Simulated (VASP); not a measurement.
Runs of VASP 6.6.1 on TaSe2. Symmetry: P-3m1, No. 164, trigonal system. The conventional cell has a = 3.510 Å, b = 3.510 Å, c = 6.600 Å, α = 90.00°, β = 90.00°, γ = 120.00°. Around Ta (site symmetry -3m) lie 6 Se at 2.60 Å. Around Se (site symmetry 3m) lie 3 Ta at 2.60 Å. The cell is a database's computed one.

| task | level | potentials or basis | spin | U | cell | cutoff (eV) | smearing | atoms held fixed (from 0) | optimiser | other keys | gap on the mesh (eV) | pressure (GPa) | relaxed volume (Å³/atom) | largest force (eV/Å) |
| --- | --- | --- | --- | --- | --- | --- | --- | --- | --- | --- | --- | --- | --- | --- |
| relaxation of the atoms | rev-vdW-DF2 | VASP PAW PBE potentials, release 64 (Ta, Se) | off | - | atoms relaxed from: atoms moved at random, drawn with an rms of 0.1 Å | 500 | fermi-dirac 0.05 eV | [0] | - | - | none | -2.3 | - | - |
| electric field gradients | RPBE+D3+U | VASP PAW PBE potentials, release 54 (Ta_pv, Se) | off | Ta d U = 5 eV | cell strained at random at fixed volume | 520 | gaussian 0.05 eV | - | - | - | none | 5.2 | - | 0.88 |
| relaxation of cell and atoms | BLYP+D3(BJ) | VASP PAW PBE potentials, release 64 (Ta_pv, Se) | off | - | relaxed | 600 | fermi-dirac 0.05 eV | - | - | - | none | -0.1 | 21.08 | - |
| single point | LDA | VASP PAW LDA potentials, release 64 (Ta, Se) | off | - | as given | 500 | gaussian 0.1 eV | - | - | - | none | (a) | - | 0.18 |
| relaxation of cell and atoms | LDA | VASP PAW LDA potentials, release 64 (Ta_sv_GW, Se_GW) | off | - | relaxed from: volume scaled by 0.88 | 630 | gaussian 0.05 eV | - | BFGS | ISYM = 1; NELMDL = -8 | none | 0.0 | 20.42 | - |
| relaxation of cell and atoms | BLYP+D4 | VASP PAW PBE potentials, release 64 (Ta_pv, Se) | off | - | relaxed | 600 | fermi-dirac 0.05 eV | - | - | - | none | 0.0 | (b) | 0.01 |
| hyperfine couplings | r2SCAN | VASP PAW PBE potentials, release 64 (Ta_pv, Se) | collinear, random start | - | as given | 520 | fermi-dirac 0.05 eV | - | - | - | none | 0.1 | - | 0.04 |

Alike in all rows: k mesh 9 × 9 × 4.

Fill in the values left out.

(a) -5.0; (b) 22.25.

Caveats: the PAW data sets were made with another functional, which shifts forces and pressure a little (some runs); U without spin polarisation on a metal has little footing (some runs); pairwise dispersion overbinds metals, which lowers pressure and volume (some runs).

A k mesh can miss the band edges, and the runs leave out spin-orbit coupling on Se, Ta.

A gap of «none» marks a metal or a gap under the smearing width.

The runs don't all hold the same shells in valence.

Runs at the PBE level aren't shown here.

Run times: 7 timed runs behind this (inputs of 3 atoms) took 33 s to 12 min of wall time each (median 5.5 min), on one MPI rank of Intel Xeon 6975P-C (Granite Rapids). Of these: LDA single point, 33 s; BLYP+D4 cell relaxation, 4.6 min; BLYP+D3(BJ) cell relaxation, 5.5 min; LDA cell relaxation, 10 min; rev-vdW-DF2 relaxation, 12 min. Launch command of the longest: `mpirun -np 1 vasp_std > vasp.out`. This isn't a like-for-like benchmark. The hosts were shared with other jobs.
